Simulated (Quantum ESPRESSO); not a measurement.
# GaN (P1) in Quantum ESPRESSO: reference runs

Aim: a first look at GaN with PBE, on the cell as given.

All numbers are computed with Quantum ESPRESSO 7.5; they aren't measurements. Logs are shortened: lines on timing, memory, paths and dates and some standing lists are left out, and cuts for length are marked.

**1. The structure**

The typed cell holds 2 atoms: a = 3.025 Å, b = 3.257 Å, c = 3.307 Å, α = 51.39°, β = 57.00°, γ = 57.50°.

The cell comes from a database or a generator and needn't be the stable form of this composition.

**2. Single point, PBE**

pw.in reads:

```
&CONTROL
  calculation = 'scf'
  prefix = 'pwscf'
  outdir = './tmp'
  pseudo_dir = './pseudo'
  tprnfor = .true.
  tstress = .true.
  disk_io = 'nowf'
/
&SYSTEM
  ibrav = 0
  nat = 2
  ntyp = 2
  ecutwfc = 70
  ecutrho = 560
  nbnd = 15
  occupations = 'smearing'
  smearing = 'fd'
  degauss = 0.00367493
/
&ELECTRONS
  conv_thr = 4d-10
  electron_maxstep = 120
  mixing_beta = 0.5
/
ATOMIC_SPECIES
Ga    69.7230 Ga.pbe-dn-kjpaw_psl.1.0.0.UPF
N     14.0070 N.pbe-n-radius_5.UPF
CELL_PARAMETERS angstrom
   0.1762338800    2.1539029300    2.1171775100
   2.4553356000    0.1589258100    2.1344855800
   2.4741068700    2.1899822700    0.1401545300
ATOMIC_POSITIONS crystal
Ga     0.9615268000    0.0024705200    0.0485925200
N      0.7884732000    0.7475294800    0.7014074800
K_POINTS automatic
11 11 11 0 0 0
```

Potentials or basis: SSSP 1.3 efficiency PBE.

Command:

```sh
$ OMP_NUM_THREADS=1 pw.x -in pw.in > pw.out
```

pw.out:

```text
This program is part of the open-source Quantum ESPRESSO suite
     for quantum simulation of materials; please cite
         "P. Giannozzi et al., J. Phys.:Condens. Matter 21 395502 (2009);
         "P. Giannozzi et al., J. Phys.:Condens. Matter 29 465901 (2017);
         "P. Giannozzi et al., J. Chem. Phys. 152 154105 (2020);
     in publications or presentations arising from this work. More details at

     file Ga.pbe-dn-kjpaw_psl.1.0.0.UPF: wavefunction(s)  4S renormalized

     G-vector sticks info
     --------------------
     sticks:   dense  smooth     PW     G-vecs:    dense   smooth      PW
     Sum        1327     665    215                30775    10891    2055

     Using Slab Decomposition

     bravais-lattice index     =            0
     lattice parameter (alat)  =       5.7171  a.u.
     unit-cell volume          =     137.4328 (a.u.)^3
     number of atoms/cell      =            2
     number of atomic types    =            2
     number of electrons       =        18.00
     number of Kohn-Sham states=           15
     kinetic-energy cutoff     =      70.0000  Ry
     charge density cutoff     =     560.0000  Ry
     scf convergence threshold =      4.0E-10
     mixing beta               =       0.5000
     number of iterations used =            8  plain     mixing
     Exchange-correlation= PBE
                           (   1   4   3   4   0   0   0)

     celldm(1)=   5.717100  celldm(2)=   0.000000  celldm(3)=   0.000000
     celldm(4)=   0.000000  celldm(5)=   0.000000  celldm(6)=   0.000000

     crystal axes: (cart. coord. in units of alat)
               a(1) = (   0.058252   0.711950   0.699810 )
               a(2) = (   0.811585   0.052531   0.705531 )
               a(3) = (   0.817790   0.723875   0.046327 )

     reciprocal axes: (cart. coord. in units 2 pi/alat)
               b(1) = ( -0.691103  0.733382  0.740382 )
               b(2) = (  0.643935 -0.774473  0.734306 )
               b(3) = (  0.632987  0.716357 -0.781473 )

     PseudoPot. # 1 for Ga read from file:
     Ga.pbe-dn-kjpaw_psl.1.0.0.UPF
     Pseudo is Projector augmented-wave + core cor, Zval = 13.0
     Generated using "atomic" code by A. Dal Corso  v.5.1
     Shape of augmentation charge: PSQ
     Using radial grid of 1205 points,  6 beta functions with:
                l(1) =   0
                l(2) =   0
                l(3) =   1
                l(4) =   1
                l(5) =   2
                l(6) =   2
     Q(r) pseudized with 0 coefficients

     PseudoPot. # 2 for N  read from file:
     N.pbe-n-radius_5.UPF
     Pseudo is Ultrasoft + core correction, Zval =  5.0
     Generated using "atomic" code by A. Dal Corso  v.5.1
     Using radial grid of 1085 points,  4 beta functions with:
                l(1) =   0
                l(2) =   0
                l(3) =   1
                l(4) =   1
     Q(r) pseudized with 0 coefficients

     atomic species   valence    mass     pseudopotential
     Ga               13.00    69.72300     Ga( 1.00)
     N                 5.00    14.00700     N ( 1.00)

     No symmetry found

   Cartesian axes

     site n.     atom                  positions (alat units)
         1        Ga     tau(   1) = (   0.0977546   0.7198633   0.6768806  )
         2        N      tau(   2) = (   1.2262176   1.1083532   1.1116810  )

     number of k points=   666  Fermi-Dirac smearing, width (Ry)=  0.0037

     Number of k-points >= 100: set verbosity='high' to print them.

     Dense  grid:    30775 G-vectors     FFT dimensions: (  45,  48,  48)

     Smooth grid:    10891 G-vectors     FFT dimensions: (  32,  36,  36)

     Initial potential from superposition of free atoms

     starting charge      17.9970, renormalised to      18.0000
     Starting wfcs are   13 randomized atomic wfcs +    2 random wfcs

     Self-consistent Calculation

     iteration #  1     ecut=    70.00 Ry     beta= 0.50
     Davidson diagonalization with overlap
     ethr =  1.00E-02,  avg # of iterations =  8.7

     total energy              =    -297.74042926 Ry
     estimated scf accuracy    <       0.66070561 Ry

     iteration #  2     ecut=    70.00 Ry     beta= 0.50
     Davidson diagonalization with overlap
     ethr =  3.67E-03,  avg # of iterations =  3.2

     total energy              =    -297.97972980 Ry
     estimated scf accuracy    <       0.11115995 Ry

     iteration #  3     ecut=    70.00 Ry     beta= 0.50
     Davidson diagonalization with overlap
     ethr =  6.18E-04,  avg # of iterations =  6.7

     total energy              =    -298.05584790 Ry
     estimated scf accuracy    <       0.03635975 Ry

     iteration #  4     ecut=    70.00 Ry     beta= 0.50
     Davidson diagonalization with overlap
     ethr =  2.02E-04,  avg # of iterations =  3.3

     total energy              =    -298.06005925 Ry
     estimated scf accuracy    <       0.06846720 Ry

     iteration #  5     ecut=    70.00 Ry     beta= 0.50
     Davidson diagonalization with overlap
     ethr =  2.02E-04,  avg # of iterations =  1.2

     total energy              =    -298.06151256 Ry
     estimated scf accuracy    <       0.00174255 Ry

     iteration #  6     ecut=    70.00 Ry     beta= 0.50
     Davidson diagonalization with overlap
     c_bands:  1 eigenvalues not converged
     c_bands:  1 eigenvalues not converged
     c_bands:  1 eigenvalues not converged
     c_bands:  1 eigenvalues not converged
     c_bands:  1 eigenvalues not converged
     c_bands:  1 eigenvalues not converged
     c_bands:  1 eigenvalues not converged
     c_bands:  1 eigenvalues not converged
     c_bands:  1 eigenvalues not converged
     c_bands:  1 eigenvalues not converged
     c_bands:  1 eigenvalues not converged
     c_bands:  1 eigenvalues not converged
     c_bands:  1 eigenvalues not converged
     c_bands:  1 eigenvalues not converged
     c_bands:  1 eigenvalues not converged
     c_bands:  1 eigenvalues not converged
     c_bands:  1 eigenvalues not converged
     c_bands:  1 eigenvalues not converged
     c_bands:  1 eigenvalues not converged
     c_bands:  1 eigenvalues not converged
     c_bands:  1 eigenvalues not converged
     c_bands:  1 eigenvalues not converged
     c_bands:  1 eigenvalues not converged
     c_bands:  1 eigenvalues not converged
     c_bands:  1 eigenvalues not converged
     c_bands:  1 eigenvalues not converged
     ethr =  9.68E-06,  avg # of iterations = 10.1

     total energy              =    -298.06331428 Ry
     estimated scf accuracy    <       0.00183734 Ry

     iteration #  7     ecut=    70.00 Ry     beta= 0.50
     Davidson diagonalization with overlap
     ethr =  9.68E-06,  avg # of iterations =  1.1

     total energy              =    -298.06333021 Ry
     estimated scf accuracy    <       0.00089131 Ry

     iteration #  8     ecut=    70.00 Ry     beta= 0.50
     Davidson diagonalization with overlap
     ethr =  4.95E-06,  avg # of iterations =  1.4

     total energy              =    -298.06334785 Ry
     estimated scf accuracy    <       0.00003715 Ry

     iteration #  9     ecut=    70.00 Ry     beta= 0.50
     Davidson diagonalization with overlap
     ethr =  2.06E-07,  avg # of iterations =  6.3

     total energy              =    -298.06337929 Ry
     estimated scf accuracy    <       0.00001148 Ry

     iteration # 10     ecut=    70.00 Ry     beta= 0.50
     Davidson diagonalization with overlap
     ethr =  6.38E-08,  avg # of iterations =  2.2

     total energy              =    -298.06338052 Ry
     estimated scf accuracy    <       0.00000178 Ry

     iteration # 11     ecut=    70.00 Ry     beta= 0.50
     Davidson diagonalization with overlap
     ethr =  9.91E-09,  avg # of iterations =  4.1

     total energy              =    -298.06338115 Ry
     estimated scf accuracy    <       0.00000003 Ry

     iteration # 12     ecut=    70.00 Ry     beta= 0.50
     Davidson diagonalization with overlap
     ethr =  1.78E-10,  avg # of iterations =  7.6

     total energy              =    -298.06338126 Ry
     estimated scf accuracy    <          4.2E-09 Ry

     iteration # 13     ecut=    70.00 Ry     beta= 0.50
     Davidson diagonalization with overlap
     ethr =  2.35E-11,  avg # of iterations =  4.0

     End of self-consistent calculation

     Number of k-points >= 100: set verbosity='high' to print the bands.

     the Fermi energy is    12.7666 ev

!    total energy              =    -298.06338126 Ry
     estimated scf accuracy    <          3.0E-10 Ry
     smearing contrib. (-TS)   =      -0.00000000 Ry
     internal energy E=F+TS    =    -298.06338126 Ry

     The total energy is F=E-TS. E is the sum of the following terms:
     one-electron contribution =     -84.99359668 Ry
     hartree contribution      =      64.00295400 Ry
     xc contribution           =     -44.26141092 Ry
     ewald contribution        =    -120.24767843 Ry
     one-center paw contrib.   =    -112.56364922 Ry

     convergence has been achieved in  13 iterations

     Forces acting on atoms (cartesian axes, Ry/au):

     atom    1 type  1   force =    -0.24979333   -0.16278322    0.13847481
     atom    2 type  2   force =     0.24979333    0.16278322   -0.13847481

     Total force =     0.464909     Total SCF correction =     0.000013

     Computing stress (Cartesian axis) and pressure

          total   stress  (Ry/bohr**3)                   (kbar)     P=      550.96
   0.00256721   0.00127964  -0.00208289          377.65      188.24     -306.40
   0.00127964   0.00471981  -0.00364340          188.24      694.31     -535.96
  -0.00208289  -0.00364340   0.00394898         -306.40     -535.96      580.91

=------------------------------------------------------------------------------=
   JOB DONE.
=------------------------------------------------------------------------------=
```

It took 5.2 min on 1 thread of Intel Xeon Platinum 8488C (Sapphire Rapids), shared host; peak memory 0.37 GiB.

Results:

| Property | Result |
| --- | --- |
| Free energy | -4055.3589 eV |
| Pressure | 55.1 GPa |
| Largest force | 8.452 eV/Å |
| Band gap on the k mesh | 1.77 eV, direct |

Forces on the atoms (eV/Å):
```
Ga  -6.422 -4.185  3.560
N    6.422  4.185 -3.560
```

Caveat: so large a pressure means that the cell lies far from this level's equilibrium, or that cutoff or potentials fall short; forces of over 1 eV/Å show positions far from the minimum, so gaps and moduli don't describe the material at rest.
